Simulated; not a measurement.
K2ZnP2O7, one structure, two calculations

Cell: a structure deposited in the COD, its atoms then relaxed with PBE in this cell.

```cif
data_structure
_symmetry_space_group_name_H-M 'P 1'
_symmetry_Int_Tables_number 1
_cell_length_a 7.8580
_cell_length_b 7.8580
_cell_length_c 11.3220
_cell_angle_alpha 90.000
_cell_angle_beta 90.000
_cell_angle_gamma 90.000
_cell_volume 699.11
loop_
_atom_site_label
_atom_site_type_symbol
_atom_site_fract_x
_atom_site_fract_y
_atom_site_fract_z
_atom_site_occupancy
K1 K 0.81399 0.18601 0.50000 1
K2 K 0.31399 0.31399 0.00000 1
K3 K 0.18601 0.81399 0.50000 1
K4 K 0.68601 0.68601 0.00000 1
K5 K 0.85098 0.14902 0.00000 1
K6 K 0.35098 0.35098 0.50000 1
K7 K 0.14902 0.85098 0.00000 1
K8 K 0.64902 0.64902 0.50000 1
Zn9 Zn 0.50000 0.00000 0.25000 1
Zn10 Zn 0.50000 0.00000 0.75000 1
Zn11 Zn 0.00000 0.50000 0.25000 1
Zn12 Zn 0.00000 0.50000 0.75000 1
P13 P 0.13781 0.13781 0.28473 1
P14 P 0.36219 0.63781 0.78473 1
P15 P 0.86219 0.86219 0.28473 1
P16 P 0.63781 0.36219 0.78473 1
P17 P 0.63781 0.36219 0.21527 1
P18 P 0.86219 0.86219 0.71527 1
P19 P 0.36219 0.63781 0.21527 1
P20 P 0.13781 0.13781 0.71527 1
O21 O 0.13652 0.13652 0.15180 1
O22 O 0.36348 0.63652 0.65180 1
O23 O 0.86348 0.86348 0.15180 1
O24 O 0.63652 0.36348 0.65180 1
O25 O 0.63652 0.36348 0.34820 1
O26 O 0.86348 0.86348 0.84820 1
O27 O 0.36348 0.63652 0.34820 1
O28 O 0.13652 0.13652 0.84820 1
O29 O 0.30537 0.07949 0.34435 1
O30 O 0.42051 0.80537 0.84435 1
O31 O 0.69463 0.92051 0.34435 1
O32 O 0.57949 0.19463 0.84435 1
O33 O 0.80537 0.42051 0.15565 1
O34 O 0.92051 0.69463 0.65565 1
O35 O 0.19463 0.57949 0.15565 1
O36 O 0.07949 0.30537 0.65565 1
O37 O 0.69463 0.92051 0.65565 1
O38 O 0.57949 0.19463 0.15565 1
O39 O 0.30537 0.07949 0.65565 1
O40 O 0.42051 0.80537 0.15565 1
O41 O 0.19463 0.57949 0.84435 1
O42 O 0.07949 0.30537 0.34435 1
O43 O 0.80537 0.42051 0.84435 1
O44 O 0.92051 0.69463 0.34435 1
O45 O 0.00000 0.00000 0.33701 1
O46 O 0.50000 0.50000 0.83701 1
O47 O 0.50000 0.50000 0.16299 1
O48 O 0.00000 0.00000 0.66299 1
```

Atom numbers follow the list; atoms alike are taken as one site, whose name carries the number of the first.

First run. Method: Kohn–Sham DFT, PBE, plane waves and PAW, scalar-relativistic, 420 eV cutoff, Γ-centred 3×3×2 k-points, Fermi–Dirac smearing 0.02 eV.

```tsv
site	atom	V_zz (10²¹ V/m²)	η
K1	1	1.83	0.73
K5	5	-1.44	0.77
Zn	9	3.90	0.00
P	13	5.83	0.42
O21	21	8.21	0.06
O29	29	9.43	0.43
O45	45	13.28	0.41
```

Second run. The same atoms and settings, except that the functional is r2SCAN and the cutoff is 500 eV.

**Question.** What does the second run give?

**Answer.** 

```
site  atom   V_zz     η  change of V_zz
  K1     1   1.90  0.68           +0.07
  K5     5  -1.44  0.76            0.00
  Zn     9   3.80  0.00           -0.10
   P    13   6.14  0.44           +0.31
 O21    21   8.31  0.05           +0.10
 O29    29   9.53  0.40           +0.10
 O45    45  13.45  0.41           +0.17
```

The largest change of V_zz is on P, from 5.83 to 6.14. In per cent, |V_zz| changes by 0 to +4 on K, -2 on Zn, +5 on P, +1 on O (all sites that start above 0.5).

The database entry as given showed forces above 3 eV/Å or a pressure above 30 GPa, though relaxing it moves no atom far.
For the second run: The largest force is 0.7 eV/Å, so the atoms aren't at the calculated equilibrium and relaxing them would move these values. With these PAW files V_zz is typically within 2 to 3 % of all-electron values, but misses above 10 % occur on Zn.

Time and hardware: of two timed runs behind this (inputs of 48 atoms), the shorter took 3.3 min of wall time and the longer 6.8 min, on one thread of Intel Xeon Platinum 8259CL (Skylake/Cascade Lake). Launch command: `dft run input.yaml --threads 1 --pin off --max-ram 3072MiB --backend cpu --events-out ev --progress --plain --runs-dir out`. The hosts were shared, and the program was a development build.
